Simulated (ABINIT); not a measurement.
Wanted: the native input for an ABINIT 10.8.3 (patched build) run.

* Task: single point
* Functional: LDA
* Potentials or basis: JTH PAW LDA v2.0
* Cutoff: 680 eV
* k mesh: 6 × 6 × 6
* Occupations: fermi-dirac, width 0.05 eV
* Spin: no spin polarisation
* Fine-grid cutoff: 1278.94 eV

Crystal: LaP.

```xyz
2
Lattice="0.0000 3.0125 3.0125 3.0125 0.0000 3.0125 3.0125 3.0125 0.0000" Properties=species:S:1:pos:R:3 pbc="T T T"
La    0.0000    0.0000    0.0000
P     3.0125    3.0125    3.0125
```

One way to write it, as run:

run.abi

```
pp_dirpath "./"
pseudos "La.LDA_PW-JTH.xml, P.LDA_PW-JTH.xml"

acell 4.2603183566 4.2603183566 4.2603183566 Angstrom
rprim
     0.0000000000     0.7071067812     0.7071067812
     0.7071067812     0.0000000000     0.7071067812
     0.7071067812     0.7071067812     0.0000000000
ntypat 2
znucl 57 15
natom 2
typat 1 2
xred
     0.0000000000     0.0000000000     0.0000000000
     0.5000000000     0.5000000000     0.5000000000

ecut 25.0
pawecutdg 47.0

kptopt 1
ngkpt 6 6 6
nshiftk 1
shiftk 0.0 0.0 0.0

ixc 7

nband 15
occopt 3
tsmear 0.00183747

nstep 100
tolvrs 1.0e-9

iomode 3
prtwf 0
prtden 0
prteig 0
prtebands 0
enunit 1
```

Potentials or basis: JTH PAW LDA v2.0.

Command:

```console
$ abinit run.abi > log 2>&1
```

It gave:

| Item | Value |
| --- | --- |
| Pressure | -3.0 GPa |
| Band gap on the k mesh | none (metal or under the smearing width) |
| Valence electrons inside the program's atomic spheres | La 7.89; P 1.59 |

It took 21 s on 1 thread of Arm Neoverse V1 (shared host), peak memory 0.13 GiB.
